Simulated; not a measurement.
Crystal: TaW.

```
W Ta
1.0
     1.61413   -2.30703    0.00000
     1.61413    2.30703    0.00000
     0.00000    0.00000    4.52140
W Ta
1 1
Cartesian
  1.6141 0.0000 2.2607
  0.0000 0.0000 0.0000
```

The cell comes from a database or a generator and needn't be the stable form of this composition.

Base run:

* Program: an electronic-structure code
* Functional: PBEsol
* Potentials or basis: all-electron LAPW, non-relativistic
* Cutoff: 274 eV
* Density cutoff: 1097 eV
* Basis error allowed: 0.001 eV/atom
* k mesh: 10 × 10 × 6
* Occupations: fermi-dirac, width 0.05 eV
* Spin: no spin polarisation

Its results: pressure 7.2 GPa.

Question: After a change of settings the same cell gave: pressure -5.0 GPa. Which change was it?
A. functional from PBEsol to r2SCAN; potentials or basis from all-electron LAPW, non-relativistic to all-electron LAPW, scalar-relativistic
B. potentials or basis from all-electron LAPW, non-relativistic to all-electron LAPW, scalar-relativistic
C. functional from PBEsol to LDA; potentials or basis from all-electron LAPW, non-relativistic to all-electron LAPW, scalar-relativistic

Answer: B.

Caveats: relativity is left out, which matters for the heavier elements (some runs).

Not every run made on this cell is shown here.

Wall times with 2 atoms in the input: LDA band structure, 81 s; r2SCAN band structure, 87 s; PBEsol band structure (5 runs), 82 s to 2.9 min each. They ran on one thread of Arm Neoverse V2 or Intel Xeon at 2.5 GHz (Skylake/Cascade Lake). The times give a sense of scale, and aren't a controlled comparison. The hosts were shared, and the program was a development build.
